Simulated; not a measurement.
HfOs: sound and stiffness along [100], [110] and [111]

These are results of DFT PBEsol, scalar-relativistic, plane waves, PAW, not measurements. Plane waves to 420 eV; Γ-centred k mesh 14×14×14; Fermi-Dirac smearing of 0.15 eV. No spin polarisation.

Relaxed structure:
```yaml
crystal:
  lattice:
    - [3.22398, 0.00000, 0.00000]
    - [0.00000, 3.22398, 0.00000]
    - [0.00000, 0.00000, 3.22398]
  atoms:
    - { symbol: Hf, position: [0.00000, 0.00000, 0.00000] }
    - { symbol: Os, position: [0.50000, 0.50000, 0.50000] }
```

In a metal, frequencies and elastic constants depend on the k mesh and the smearing, soft modes and shear constants most. Spin–orbit coupling is left out, which can shift energies with elements as heavy as these.

With ions relaxed, on the cubic axes: C11 = 429.7, C12 = 144.1, C44 = 114.2 GPa. The density is 18.271 g/cm³.

Question: Is the crystal stable against strain, and how anisotropic is it?

Answer: Born's conditions hold: C11 + 2C12 = 717.9, C11 − C12 = 285.6 and C44 = 114.2 GPa are all positive. B = (C11 + 2C12)/3 = 239.3 GPa. The two shear moduli are C44 and C′ = (C11 − C12)/2 = 142.8 GPa, so Zener's ratio is A = C44/C′ = 0.80: the shear C44 is the soft one, as in NaCl, KCl, the halide perovskites and the bcc metals V, Nb, Cr and Mo. The Cauchy pressure C12 − C44 is 29.9 GPa; it would vanish for pair forces between atoms on inversion centres at zero pressure, and a positive value is usual with metallic or many-body binding.

Question: Give the sound speeds along the three symmetry directions.

Answer: The Christoffel equation gives ρv² for each branch:
```csv
direction,branch,ρv²,GPa,v (m/s)
[100],L,C11,429.7,4850
[100],T (×2),C44,114.2,2500
[110],L,(C11 + C12 + 2C44)/2,401.1,4685
[110],"T, u ∥ [001]",C44,114.2,2500
[110],"T, u ∥ [1-10]",(C11 − C12)/2,142.8,2796
[111],L,(C11 + 2C12 + 4C44)/3,391.5,4629
[111],T (×2),(C11 − C12 + C44)/3,133.3,2701
```

Question: How does Young's modulus depend on direction?

Answer: Inverting gives S11 = 2.799, S12 = -0.703, S44 = 8.757 TPa⁻¹. Along a unit vector (l, m, n), 1/E = S11 − 2(S11 − S12 − S44/2)(l²m² + m²n² + n²l²), where the last bracket is 0, 1/4 and 1/3 for [100], [110] and [111]: E = 357, 309 and 296 GPa. With A < 1 the cube edge is stiffest. For a film on (001), the biaxial modulus is C11 + C12 − 2C12²/C11 = 477 GPa and the normal strain is −2C12/C11 = -0.67 times the in-plane one.

Cost: 2 runs of about 4 core-minutes in all, on Arm Neoverse V1 (shared hosts).